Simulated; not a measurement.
# CrBr2 (C2/m): notebook

One crystal, CrBr2, is run at these levels: LDA; tasks: single point, equation of state.

Program: an electronic-structure code. These are calculated values, not measurements. Logs are shortened: lines on timing, memory, paths and dates and some standing lists are left out, and cuts for length are marked.

## Step 1: The structure

It takes space group C2/m (No. 12, monoclinic). Conventional cell: a = 7.489 Å, b = 3.662 Å, c = 6.507 Å, α = 90.00°, β = 96.41°, γ = 90.00°. Br (site symmetry m) has 2 Cr at 2.55 Å as nearest neighbours. Around Cr (site symmetry 2/m) lie 4 Br at 2.55 Å.

The cell is a database's computed one.

## Step 2: Single point, LDA, collinear spin, ferromagnetic start, 27.78 Å³/atom (volume scaled by 0.94)

The input, input.yaml:

```yaml
crystal:
  lattice:
    - [3.6682257341, -1.7936760423, 0.0]
    - [3.6682257341, 1.7936760423, 0.0]
    - [-0.7120092244, 0.0, 6.3339508813]
  atoms:
    - { symbol: Br, position: [0.354226, 0.354226, 0.766772] }
    - { symbol: Br, position: [0.645774, 0.645774, 0.233228] }
    - { symbol: Cr, position: [0.0, 0.0, 0.0], spin: 3.0 }
kpoints:
  mp_grid: { grid: [8, 8, 4] }
scf:
  occupations: { method: fermi_dirac, width: 0.05 }
hamiltonian:
  xc: lda
  pseudopotentials: { kind: all_electron, lapw: { basis_error: 0.002 } }
magnetization:
  spin_polarized: true
output:
  forces: true
  stress: true
  eigenvalues: true
```

Potentials or basis: all-electron LAPW, scalar-relativistic.

Started as:

```bash
$ dft run input.yaml --threads 4 --pin off --max-ram 12288MiB --backend cpu --events-out ev --progress --plain --runs-dir out
```

Standard output:

```text
Warning: RAYON_NUM_THREADS=4 ignored (pool sized by the plan → 4); use --threads N
LAPW: plane waves up to 8.313 Å⁻¹, error target 2.0e-3 eV per atom; small_component_spin mean_spin; Cr in spheres of 1.272 Å, 14 of its electrons in bands, Dirac shells []; Br in spheres of 1.221 Å, 25 of its electrons in bands, Dirac shells [] (how accurate: hamiltonian.pseudopotentials.lapw.basis_error, Limitations)
Engine: dft, x86_64-unknown-linux-gnu
Pseudopotentials: kind: all_electron
Pseudopotential: Br, LAPW, valence charge 25, lapw/all_electron/scalar/gaussian/Br, Koelling and Harmon's equation, gaussian nucleus
Pseudopotential: Cr, LAPW, valence charge 14, lapw/all_electron/scalar/gaussian/Cr, Koelling and Harmon's equation, gaussian nucleus
Functional definition: SPW92
  exchange = slater_x
  correlation = pw_c
Crystal: 3 atoms, lattice volume = 83.350 Å³
Basis set: ecut = 263.3096350354466 eV, 829 PW (Γ), FFT grids on a1−a2, a2, a3, exchange–correlation at level 2
Bands: 41, of which v1, the nominal top of the filled ones, is band 32 counted from 1 (31 counted from 0)
Symmetry: 4 space group operations
Space group: C2/m (ITA 12), of the structure as read, at distance tolerance 4.4e-5 Å
Magnetic group: BNS 12.58 (UNI 65), of the structure as read, at distance tolerance 4.4e-5 Å
k-points: 78 of 256
Non-local potential: Br, projectors of the file, none
Non-local potential: Cr, projectors of the file, none
Initial density: superposition of atomic densities (chi_scale 0.1, normalization cell, long waves kept (reshape's long-wave potential 0.28 eV rms))
Starting moments: Σ|m| = 3 μB on 1 of 3 sites
Initial wavefunctions: plane waves of lowest kinetic energy (no species holds an atomic orbital)
Functional: x = slater, c = lda
iter 1 solved again at ethr=9.46e-4 eV; its pass at ethr=1.00e-1 eV (dr2=6.05e-1 eV) is discarded
SCF iter   1: F=—  HF=-170214.196838 eV  |F-HF|=—  |Δ(HF+E_count)|=         —  Δρ=2.64e-2 (↑1.36e-2 ↓2.64e-2)  dr2=6.07e-1  dr2_m=2.42e-1  M=4.000 μB ∫|m|=4.067 μB  β_m=0.30  ethr=9.46e-4  ⟨swp⟩=2.1  Hψ=40450  notcnv=0
Mixer restart at iter 1: flushing history
preconditioner: auto → none  [metal: Δε(μ)=0.031 eV  Ē_g=11.048 eV  σ=0.050 eV  W_gap=0.15  n_scr=24 (ndim 8)  ℏωp=18.2 eV  f_vac=0.233  D(μ)=0.69/eV (n_scr^D=2)  sad-step TF]
SCF iter   2: F=—  HF=-170214.259819 eV  |F-HF|=—  |Δ(HF+E_count)|=   6.30e-2  Δρ=1.86e-2 (↑1.19e-2 ↓1.86e-2)  dr2=2.18e-1  dr2_m=1.52e-1  M=4.000 μB ∫|m|=4.105 μB  β_m=0.65  ethr=9.46e-4  ⟨swp⟩=2.5  Hψ=19821  notcnv=0
SCF iter   3: F=—  HF=-170214.522188 eV  |F-HF|=—  |Δ(HF+E_count)|=   2.62e-1  Δρ=1.04e-2 (↑1.04e-2 ↓7.56e-3)  dr2=7.97e-1  dr2_m=3.62e-3  M=4.000 μB ∫|m|=4.085 μB  β_m=0.53  ethr=3.41e-4  ⟨swp⟩=3.0  Hψ=21181  notcnv=0
SCF iter   4: F=—  HF=-170214.247450 eV  |F-HF|=—  |Δ(HF+E_count)|=   2.75e-1  Δρ=1.63e-3 (↑1.62e-3 ↓1.63e-3)  dr2=3.58e-2  dr2_m=9.64e-5  M=4.000 μB ∫|m|=4.150 μB  β_m=0.48  ethr=3.41e-4  ⟨swp⟩=3.0  Hψ=21239  notcnv=0
iter 5 solved again at ethr=7.08e-7 eV; its pass at ethr=5.60e-5 eV (dr2=4.53e-4 eV) is discarded
SCF iter   5: F=—  HF=-170214.240716 eV  |F-HF|=—  |Δ(HF+E_count)|=         —  Δρ=5.25e-4 (↑3.76e-4 ↓5.25e-4)  dr2=4.53e-4  dr2_m=4.87e-5  M=4.000 μB ∫|m|=4.145 μB  β_m=0.60  ethr=7.08e-7  ⟨swp⟩=2.0  Hψ=31993  notcnv=0
the basis was enlarged: its passes take 536.3 KiB over the memory plan, 4 of 4 planned eigensolver slots
SCF iter   6: F=—  HF=-170214.240791 eV  |F-HF|=—  |Δ(HF+E_count)|=   7.49e-5  Δρ=1.13e-4 (↑1.13e-4 ↓5.35e-5)  dr2=4.37e-5  dr2_m=2.43e-6  M=4.000 μB ∫|m|=4.145 μB  β_m=0.61  ethr=7.08e-7  ⟨swp⟩=2.1  Hψ=18290  notcnv=0
SCF iter   7: F=—  HF=-170214.240783 eV  |F-HF|=—  |Δ(HF+E_count)|=   8.09e-6  Δρ=1.81e-5 (↑1.81e-5 ↓1.29e-5)  dr2=7.44e-7  dr2_m=8.15e-8  M=4.000 μB ∫|m|=4.144 μB  β_m=0.68  ethr=6.83e-8  ⟨swp⟩=2.5  Hψ=18518  notcnv=0
SCF iter   8: F=—  HF=-170214.240784 eV  |F-HF|=—  |Δ(HF+E_count)|=   5.31e-7  Δρ=5.43e-6 (↑5.43e-6 ↓4.45e-6)  dr2=1.05e-7  dr2_m=6.11e-9  M=4.000 μB ∫|m|=4.144 μB  β_m=0.65  ethr=1.16e-9  ⟨swp⟩=3.0  Hψ=19011  notcnv=0
SCF iter   9: F=—  HF=-170214.240784 eV  |F-HF|=—  |Δ(HF+E_count)|=   1.26e-8  Δρ=1.44e-6 (↑1.10e-6 ↓1.44e-6)  dr2=9.56e-10  dr2_m=1.06e-9  M=4.000 μB ∫|m|=4.144 μB  β_m=0.74  ethr=1.64e-10  ⟨swp⟩=2.5  Hψ=18368  notcnv=0
SCF iter  10: F=-170214.240784 eV  HF=-170214.240784 eV  |F-HF|=3.49e-9  |Δ(HF+E_count)|=  7.28e-10  Δρ=6.49e-7 (↑6.49e-7 ↓3.61e-7)  dr2=1.12e-9  dr2_m=6.08e-11  M=4.000 μB ∫|m|=4.144 μB  ethr=6.25e-12 (applied; sched 1.49e-12)  ⟨swp⟩=2.7  Hψ=18544  notcnv=0
SCF 1 converged in 10 iterations: F = -170214.240784 eV  dr2 = 1.12e-9
SCF converged after 10 iterations
Magnetization: 4.0000 μB (34.0000 up, 30.0000 down)
Absolute magnetization: 4.1440 μB (∫|ρ↑−ρ↓|)
Spin contamination: 0.0325 ħ² per cell (⟨S²⟩ above its minimum at these occupations)
Per-site moments (μB) at R_I (Å): [(0.0036965993088848847, 1.221378353336968), (0.0036965993088848847, 1.221378353336968), (3.6094269902465967, 1.2717507407736492)]
Free energy (F): -170214.240784 eV
Harris-Foulkes:  -170214.240784 eV  (|F-HF|=3.49e-9)
Internal energy: -170214.239463 eV  (E = F + TS)
E sigma→0 (E₀):  -170214.240123 eV
Entropy (-TS):   -0.001321 eV (-0.440 meV/atom)
Fermi energy:    6.969714 eV
--- Per-component energies (eV) ---
  E_band       = -4249.731742
  E_kinetic    = 174039.198641
  E_xc         = -6115.016677
  E_electrostatic = -338138.421427  (all electrons and nuclei)
  E_smearing   = -0.001321  (= −TS)
  E_closure    = 0.000000  (closes the sum)
  E_atoms      = -170198.170161  (free atoms, spherical and without spin; not in F)
  Σ components = -170214.240784   (vs F -170214.240784, Δ=0.00e0)
  Basis errors (estimates in eV, not in F): energy 9.6e-4 per atom: plane waves 8.1e-4 (4.9e-4 summed), levels above the bands 9.9e-71, relativity 5.2e-9, radial functions 1.5e-4, core shells 4.5e-8; eigenvalues (radial functions only) 3.5e-6; not estimated: angular momenta, meshes, grids; target (lapw.basis_error) 2.0e-3; muffin-tin radii Cr 1.272 Å, Br 1.221 Å
--- Forces (eV/Å), atoms counted from 1 ---
  atom   1  Br    -0.00178585    -0.00000000     0.17027828
  atom   2  Br     0.00178585     0.00000000    -0.17027828
  atom   3  Cr     0.00000000     0.00000000     0.00000000
  max |Σ_I F_I| component: 0.00e0 eV/Å
--- Stress (GPa, compression-positive) ---
       -2.151442       0.000000      -0.046335
        0.000000      -2.271332       0.000000
       -0.046335       0.000000      -1.851705
  P = ⅓ Tr σ = -2.0915 GPa (-20.915 kbar)
--- Band table (eV; the first three rows and the last of 156) ---
  k-point 0 ↑: bands = ["-225.0583", "-225.0583", "-161.0918", "-161.0918", "-161.0801", "-161.0801", "-161.0364", "-161.0364", "-65.2278", "-54.9585", "-54.9584", "-54.9552", "-54.9550", "-54.9212", "-54.9212", "-54.9126", "-54.9125", "-54.9055", "-54.9054", "-37.0657", "-37.0654", "-36.7120", "-9.5538", "-8.8646", "0.8260", "2.5605", "2.7439", "4.1892", "4.2180", "4.2874", "5.2176", "5.6532", "5.7684", "6.6658", "7.7504", "9.1900", "10.2292", "13.1064", "15.1386", "15.6374", "16.0116"]
  k-point 1 ↑: bands = ["-225.0583", "-225.0583", "-161.0918", "-161.0918", "-161.0801", "-161.0801", "-161.0364", "-161.0364", "-65.2278", "-54.9586", "-54.9584", "-54.9552", "-54.9550", "-54.9212", "-54.9212", "-54.9125", "-54.9125", "-54.9055", "-54.9054", "-37.0657", "-37.0654", "-36.7120", "-9.5079", "-8.9238", "1.0812", "2.5747", "2.7595", "3.7114", "4.1528", "4.1825", "5.2637", "5.6525", "5.7782", "6.7146", "7.7991", "9.8045", "10.3362", "13.0170", "14.5146", "15.4528", "15.6311"]
  k-point 2 ↑: bands = ["-225.0583", "-225.0583", "-161.0918", "-161.0918", "-161.0801", "-161.0801", "-161.0364", "-161.0364", "-65.2278", "-54.9586", "-54.9584", "-54.9552", "-54.9550", "-54.9212", "-54.9212", "-54.9125", "-54.9125", "-54.9055", "-54.9055", "-37.0657", "-37.0654", "-36.7120", "-9.4508", "-8.9942", "1.4441", "2.5892", "2.7829", "3.0971", "4.1161", "4.1470", "5.2815", "5.6517", "5.7849", "6.7535", "7.8478", "10.3002", "10.7357", "12.6851", "13.9709", "15.2432", "15.2822"]
  k-point 77 ↓: bands = ["-225.0586", "-225.0586", "-161.0972", "-161.0972", "-161.0847", "-161.0847", "-161.0279", "-161.0279", "-61.6943", "-54.9669", "-54.9668", "-54.9641", "-54.9639", "-54.9181", "-54.9180", "-54.9087", "-54.9086", "-54.8980", "-54.8980", "-33.8046", "-33.7970", "-32.8899", "-9.0960", "-8.8198", "1.0623", "1.7195", "3.1822", "3.3677", "3.8929", "3.9359", "7.7059", "9.0552", "9.2618", "9.4370", "9.7032", "11.0192", "11.4002", "13.2258", "15.2675", "15.4688", "16.7456"]
```

Wall time 54 s (4 threads of AMD EPYC 7R43 (Zen 3), shared host); peak memory 0.85 GiB.

What came out:

- Free energy: -170214.2408 eV
- Pressure: -2.1 GPa
- Largest force: 0.170 eV/Å
- Band gap on the k mesh: 0.28 eV, indirect (least direct gap 0.51 eV)
- Net moment: 4.00 μB per cell
- Absolute moment: 4.14 μB per cell
- Site moments: Br +0.00; Cr +3.61 μB

## Step 3: Single point, LDA, collinear spin, ferromagnetic start, 28.37 Å³/atom (volume scaled by 0.96)

Edit input.yaml of step 2 so:

```diff
@@ -2,5 +2,5 @@
   lattice:
-    - [3.6682257341, -1.7936760423, 0.0]
-    - [3.6682257341, 1.7936760423, 0.0]
-    - [-0.7120092244, 0.0, 6.3339508813]
+    - [3.6940591609, -1.8063079799, 0.0]
+    - [3.6940591609, 1.8063079799, 0.0]
+    - [-0.717023539, 0.0, 6.3785576389]
   atoms:
```

Potentials or basis: all-electron LAPW, scalar-relativistic.

Started as:

```bash
$ dft run input.yaml --threads 4 --pin off --max-ram 12288MiB --backend cpu --events-out ev --progress --plain --runs-dir out
```

Wall time 51 s (4 threads of AMD EPYC 7R43 (Zen 3), shared host); peak memory 0.86 GiB.

The run converged. Its results:

```yaml
Free_energy: -170214.2131 eV
Pressure: -2.9 GPa
Largest_force: 0.315 eV/Å
Band_gap_on_the_k_mesh: 0.28 eV, indirect (least direct gap 0.51 eV)
Net_moment: 4.00 μB per cell
Absolute_moment: 4.16 μB per cell
Site_moments: Br -0.00; Cr +3.63 μB
```

## Step 4: Single point, LDA, collinear spin, ferromagnetic start, 28.97 Å³/atom (volume scaled by 0.98)

Edit input.yaml of step 3 so:

```diff
@@ -2,5 +2,5 @@
   lattice:
-    - [3.6940591609, -1.8063079799, 0.0]
-    - [3.6940591609, 1.8063079799, 0.0]
-    - [-0.717023539, 0.0, 6.3785576389]
+    - [3.719536236, -1.81876567, 0.0]
+    - [3.719536236, 1.81876567, 0.0]
+    - [-0.7219686852, 0.0, 6.4225490817]
   atoms:
```

Started as:

```bash
$ dft run input.yaml --threads 4 --pin off --max-ram 12288MiB --backend cpu --events-out ev --progress --plain --runs-dir out
```

Wall time 50 s (4 threads of AMD EPYC 7R43 (Zen 3), shared host); peak memory 0.85 GiB.

It converged, with:

```
Free energy            : -170214.1773 eV
Pressure               : -3.6 GPa
Largest force          : 0.452 eV/Å
Band gap on the k mesh : 0.28 eV, indirect (least direct gap 0.50 eV)
Net moment             : 4.00 μB per cell
Absolute moment        : 4.17 μB per cell
Site moments           : Br -0.01; Cr +3.65 μB
```

## Step 5: Single point, LDA, collinear spin, ferromagnetic start, 29.56 Å³/atom

Edit input.yaml of step 4 so:

```diff
@@ -2,5 +2,5 @@
   lattice:
-    - [3.719536236, -1.81876567, 0.0]
-    - [3.719536236, 1.81876567, 0.0]
-    - [-0.7219686852, 0.0, 6.4225490817]
+    - [3.744669, -1.831055, 0.0]
+    - [3.744669, 1.831055, 0.0]
+    - [-0.726847, 0.0, 6.465946]
   atoms:
```

Started as:

```bash
$ dft run input.yaml --threads 4 --pin off --max-ram 12288MiB --backend cpu --events-out ev --progress --plain --runs-dir out
```

Wall time 57 s (4 threads of AMD EPYC 7R43 (Zen 3), shared host); peak memory 0.85 GiB.

It converged, with:

| Quantity | Value |
| --- | --- |
| Free energy | -170214.1342 eV |
| Pressure | -4.2 GPa |
| Largest force | 0.579 eV/Å |
| Band gap on the k mesh | 0.28 eV, indirect (least direct gap 0.50 eV) |
| Net moment | 4.00 μB per cell |
| Absolute moment | 4.18 μB per cell |
| Site moments | Br -0.01; Cr +3.67 μB |

## Step 6: Single point, LDA, collinear spin, ferromagnetic start, 30.15 Å³/atom (volume scaled by 1.02)

Edit input.yaml of step 5 so:

```diff
@@ -2,5 +2,5 @@
   lattice:
-    - [3.744669, -1.831055, 0.0]
-    - [3.744669, 1.831055, 0.0]
-    - [-0.726847, 0.0, 6.465946]
+    - [3.7694688552, -1.8431815455, 0.0]
+    - [3.7694688552, 1.8431815455, 0.0]
+    - [-0.7316606966, 0.0, 6.5087680824]
   atoms:
```

Potentials or basis: all-electron LAPW, scalar-relativistic.

Started as:

```bash
$ dft run input.yaml --threads 4 --pin off --max-ram 12288MiB --backend cpu --events-out ev --progress --plain --runs-dir out
```

It took 53 s on 4 threads of AMD EPYC 7R43 (Zen 3), shared host; peak memory 0.84 GiB.

It converged, with:

```yaml
Free_energy: -170214.0849 eV
Pressure: -4.7 GPa
Largest_force: 0.696 eV/Å
Band_gap_on_the_k_mesh: 0.28 eV, indirect (least direct gap 0.49 eV)
Net_moment: 4.00 μB per cell
Absolute_moment: 4.19 μB per cell
Site_moments: Br -0.01; Cr +3.69 μB
```

## Step 7: Single point, LDA, collinear spin, ferromagnetic start, 30.74 Å³/atom (volume scaled by 1.04)

Edit input.yaml of step 6 so:

```diff
@@ -2,5 +2,5 @@
   lattice:
-    - [3.7694688552, -1.8431815455, 0.0]
-    - [3.7694688552, 1.8431815455, 0.0]
-    - [-0.7316606966, 0.0, 6.5087680824]
+    - [3.7939466115, -1.8551505922, 0.0]
+    - [3.7939466115, 1.8551505922, 0.0]
+    - [-0.7364118732, 0.0, 6.5510339945]
   atoms:
```

Started as:

```bash
$ dft run input.yaml --threads 4 --pin off --max-ram 12288MiB --backend cpu --events-out ev --progress --plain --runs-dir out
```

It took 70 s on 4 threads of AMD EPYC 7R43 (Zen 3), shared host; peak memory 0.84 GiB.

It converged, with:

| Property | Result |
| --- | --- |
| Free energy | -170214.0301 eV |
| Pressure | -5.2 GPa |
| Largest force | 0.803 eV/Å |
| Band gap on the k mesh | 0.29 eV, indirect (least direct gap 0.48 eV) |
| Net moment | 4.00 μB per cell |
| Absolute moment | 4.20 μB per cell |
| Site moments | Br -0.02; Cr +3.71 μB |

## Step 8: Single point, LDA, collinear spin, ferromagnetic start, 31.33 Å³/atom (volume scaled by 1.06)

Edit input.yaml of step 7 so:

```diff
@@ -2,5 +2,5 @@
   lattice:
-    - [3.7939466115, -1.8551505922, 0.0]
-    - [3.7939466115, 1.8551505922, 0.0]
-    - [-0.7364118732, 0.0, 6.5510339945]
+    - [3.8181125281, -1.8669671566, 0.0]
+    - [3.8181125281, 1.8669671566, 0.0]
+    - [-0.7411025211, 0.0, 6.5927614507]
   atoms:
```

Started as:

```bash
$ dft run input.yaml --threads 4 --pin off --max-ram 12288MiB --backend cpu --events-out ev --progress --plain --runs-dir out
```

It took 67 s on 4 threads of AMD EPYC 7R43 (Zen 3), shared host; peak memory 0.84 GiB.

Results (log left out):

| Item | Value |
| --- | --- |
| Free energy | -170213.9704 eV |
| Pressure | -5.6 GPa |
| Largest force | 0.902 eV/Å |
| Band gap on the k mesh | 0.29 eV, indirect (least direct gap 0.48 eV) |
| Net moment | 4.00 μB per cell |
| Absolute moment | 4.22 μB per cell |
| Site moments | Br -0.02; Cr +3.73 μB |

## Step 9: Equation of state, LDA, collinear spin, ferromagnetic start

Potentials or basis: all-electron LAPW, scalar-relativistic.

No new run: the results of the series are fitted here.

Results:

- Equilibrium volume: 26.50 Å³/atom (rough: see the caveat)
- Bulk modulus at fixed shape and positions: 50 GPa (rough)

Energy against volume, from the lowest point:
```tsv
volume (Å³/atom)	energy (meV/atom)
27.783	0.00
28.374	9.22
28.966	21.17
29.557	35.52
30.148	51.96
30.739	70.22
31.330	90.14
```

Caveat: the minimum lies near or beyond the end of the volumes run; the cell was scaled at fixed shape and fractional positions, which overstates the stiffness of a crystal with free parameters, most of all of layers and chains.
